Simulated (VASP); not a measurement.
Input of a VASP 6.6.1 run:

The input run.py:

```python
from ase.calculators.vasp import Vasp
from ase.eos import EquationOfState
from ase.io import Trajectory
from ase.io import read
from ase.units import GPa

atoms = read('POSCAR')
calc = Vasp(
    directory='calc',
    xc='optpbe-vdw',
    pp='PBE',
    setups='recommended',
    prec='Accurate',
    encut=520,
    ediff=1e-06,
    ismear=1,
    sigma=0.1,
    lreal=False,
    lasph=True,
    nelm=60,
    algo='Normal',
    isif=2,
    lwave=False,
    lcharg=False,
    kpts=[10, 10, 10],
    gamma=True,
)
atoms.calc = calc
cell = atoms.cell.copy()
volumes, energies = [], []
traj = Trajectory('eos.traj', 'w')
for x in [0.94, 0.96, 0.98, 1.0, 1.02, 1.04, 1.06]:
    atoms.set_cell(cell * x ** (1 / 3), scale_atoms=True)
    volumes.append(atoms.get_volume())
    energies.append(atoms.get_potential_energy())
    traj.write(atoms)
    print(f'{x:5.2f} {volumes[-1]:12.5f} {energies[-1]:14.6f}')

v0, e0, B = EquationOfState(volumes, energies, eos='vinet').fit()
print(f'V0 = {v0:.4f} A^3, E0 = {e0:.6f} eV, B = {B / GPa:.2f} GPa')
```

Contents of POSCAR:

```
Tl
1.0
   -1.9559951735      1.9559951735      1.9559951735
    1.9559951735     -1.9559951735      1.9559951735
    1.9559951735      1.9559951735     -1.9559951735
Tl
1
Direct
    0.0000000000      0.0000000000      0.0000000000
```

Potentials or basis: VASP PAW PBE potentials, release 64 (Tl_d).

The run is started by

```sh
$ python run.py
```

**Question.** What does it give for the equilibrium volume?

**Answer.** 31.81 Å³/atom (rough: see the caveat).

**Question.** Estimate the bulk modulus.

**Answer.** 26 GPa (rough).

Energy against volume, from the lowest point:
```csv
volume (Å³/atom),energy (meV/atom)
28.138,44.78
28.737,30.06
29.335,18.70
29.934,10.31
30.533,4.59
31.131,1.23
31.730,0.00
```

Caveat: the minimum lies near or beyond the end of the volumes run; the PAW data sets were made with another functional, which shifts forces and pressure a little. Spin-orbit coupling is left out, which matters for the levels of Tl.

Timing: the optPBE-vdW equation of state behind this took 4 min of wall time on one MPI rank of Intel Xeon Platinum 8488C (Sapphire Rapids). The host was shared, so the time is rough.
